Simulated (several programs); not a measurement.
An 8-atom cell of BaAg₂SnSe₄ from a published structure, relaxed with r2SCAN in the unnamed code, was computed with several methods. The symmetry is I222 (No. 23, orthorhombic); conventional cell a = 7.143 Å, b = 7.588 Å, c = 8.449 Å, 28.62 Å³ an atom. Ba is surrounded by 8 Se at 3.45–3.46 Å; Ag is surrounded by 4 Se at 2.57–3.02 Å; Sn is surrounded by 4 Se at 2.54 Å; Se is surrounded by 1 Sn at 2.54 Å and 2 Ag at 2.57–3.02 Å and 2 Ba at 3.45–3.46 Å. No spin polarisation; the structure comes from an open crystallographic database, the properties from the calculation.

```
CELL_PARAMETERS angstrom
-3.57133 3.79423 4.22428
3.57133 -3.79423 4.22428
3.57133 3.79423 -4.22428
ATOMIC_POSITIONS crystal
Ba 0.00000 0.00000 0.00000
Ag 0.67738 0.17738 0.50000
Ag 0.32262 0.82262 0.50000
Sn 0.50000 0.50000 0.00000
Se 0.52039 0.53199 0.39925
Se 0.13274 0.12115 0.60075
Se 0.47961 0.87885 0.01160
Se 0.86726 0.46801 0.98840
```

Gaps and times are for a single point on this cell; volume and bulk modulus come from each method's own relaxation or energy curve at fixed shape, which is too stiff where a cell has free coordinates or axes. Times are rough, from shared hosts (Arm Neoverse N1). A dagger marks a closed or tiny gap in a crystal that DFT finds insulating: a failure of the method or a wrong SCF state. A double dagger marks a value from a curve with shape and coordinates held. PM6 (MOPAC), PM7 (MOPAC) treat a cluster of cells at its zone centre, which samples few k points: where these miss a band edge, the gap comes out too large for that reason alone. Gaps from k meshes are read at a limited set of points (mesh, symmetry points, PBE's band edges), so each method's own least gap may be somewhat smaller. xTB and the PM methods were fitted mostly to molecules, and can miss a solid's gap by electronvolts. Minimal bases can be far off for gaps. Times of the plane-wave ladder aren't listed, since it ran on unlike processors and cards. d marks a direct gap, i an indirect one (no mark: not told apart), a dash a value that wasn't computed or didn't pass its checks.

| method | kind | gap (eV) | own volume (Å³/atom) | bulk modulus (GPa) | atoms computed | processor time |
| --- | --- | --- | --- | --- | --- | --- |
| PM7 (MOPAC) | semi-empirical | 2.06 | – | – | cluster | – |
| light PBE (260 eV and a coarse mesh) | light plane-wave | 0.20 i | – | – | 8 | 14 s |
| PBE+SOC | semilocal | 0.18 i | – | – | 8 | – |
| PBE/SZV (CP2K) | small basis | overlap 0.01† | – | – | 8 | – |
| PBE/DZVP (CP2K) | small basis | 0.16 i | 29.87‡ | 45‡ | 8 | – |
| PBE0 | hybrid | 1.59 i | – | – | 8 | – |
| HSE06 | hybrid | 0.97 i | – | – | 8 | – |
| PBE | semilocal | 0.18 i | 29.44 | 46‡ | 8 | – |
| PM6 (MOPAC) | semi-empirical | 2.18 | – | – | cluster | – |
| r2SCAN | semilocal | 0.52 i | 28.62 | 52‡ | 8 | – |

Q: How far from the measured values lie the methods that can be set against them?

A:
- Volume, measured 27.81 Å³ an atom: PBE +5.9 %, r2SCAN +2.9 %.
The calculations are for a static lattice; samples hold vibrations, temperature and, in optical gaps, excitons. A measured value is shown where most reports agree with it, and only for the quantities listed. Sources: 27.81 Å³ an atom (298 K; Crystallography Open Database).

Only the rows marked +SOC include spin-orbit coupling.
